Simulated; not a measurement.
Theory: DFT PBE, scalar-relativistic, plane waves, PAW. All cells share a 420 eV cutoff and Γ-centred k meshes spaced at most about 0.3 Å⁻¹ (about 0.25 or finer for metals, 2π included). No spin polarisation.

Each guess is relaxed in cell and atoms at zero pressure, on a coarse mesh first where it starts far from rest and then on a converged one. The steps can't lower the symmetry of the start, but it can rise. Energies are static (0 K, no zero-point motion).

Two unrelaxed guesses for ScTaN2:

A.

```
CELL_PARAMETERS angstrom
3.35092 0.00000 0.00000
-1.67546 2.90198 0.00000
0.00000 0.00000 5.88146
ATOMIC_POSITIONS crystal
Sc 0.00000 0.00000 0.00000
Ta 0.00000 0.00000 0.50000
N 0.33333 0.66667 0.50000
N 0.66667 0.33333 0.50000
```

B.

```
CELL_PARAMETERS angstrom
1.63101 -3.39227 0.00000
1.63101 3.39227 0.00000
0.00000 0.00000 5.90699
ATOMIC_POSITIONS crystal
Sc 0.00000 0.00000 0.50000
Ta 0.50000 0.50000 0.00000
N 0.81999 0.18001 0.00000
N 0.18001 0.81999 0.00000
```

Task: Where do they end, and which end is lower?

Result: B ends lower, by 1.10 eV/atom. A: P6/mmm at 14.3 Å³/atom → P6/mmm at 18.1 Å³/atom; B: Cmmm at 16.3 Å³/atom → Cmmm at 15.5 Å³/atom. Counting N atoms around Sc and Ta (those within 1.25 times the shortest such distance or 1.15 times the sum of covalent radii; the shortest distance is added where it is long for a bond), the end of A has Sc 12 from 3.7 Å, Ta 6 and the end of B has Sc 4, Ta 2. End of A. Conventional cell: a = 3.706 Å, c = 6.094 Å. Sc is surrounded by 2 Ta at 3.05 Å; Ta has 6 N at 2.14 Å and 2 Sc at 3.05 Å; around N lie 3 N at 2.14 Å and 3 Ta at 2.14 Å. End of B. Conventional cell: a = 5.788 Å, b = 6.645 Å, c = 3.214 Å. Sc is surrounded by 4 N at 2.12 Å, 2 Sc at 3.21 Å, 4 Ta at 3.31 Å and 4 Ta at 3.69 Å; around Ta lie 2 N at 1.94 Å, 4 N at 3.21 Å, 2 Ta at 3.21 Å, 4 Sc at 3.31 Å and 4 Sc at 3.69 Å; around N lie 1 Ta at 1.94 Å and 2 Sc at 2.12 Å.

Ends held by symmetry can be saddle points. Neither end is the lowest form computed: that has space group P6_3/mmc (No. 194), is reached from a Materials Project cell and lies 1.49 eV/atom below the better end. These runs have no spin–orbit coupling, which can matter for Ta. Some candidate types were left out of the draw beforehand, so a known form may be missing.
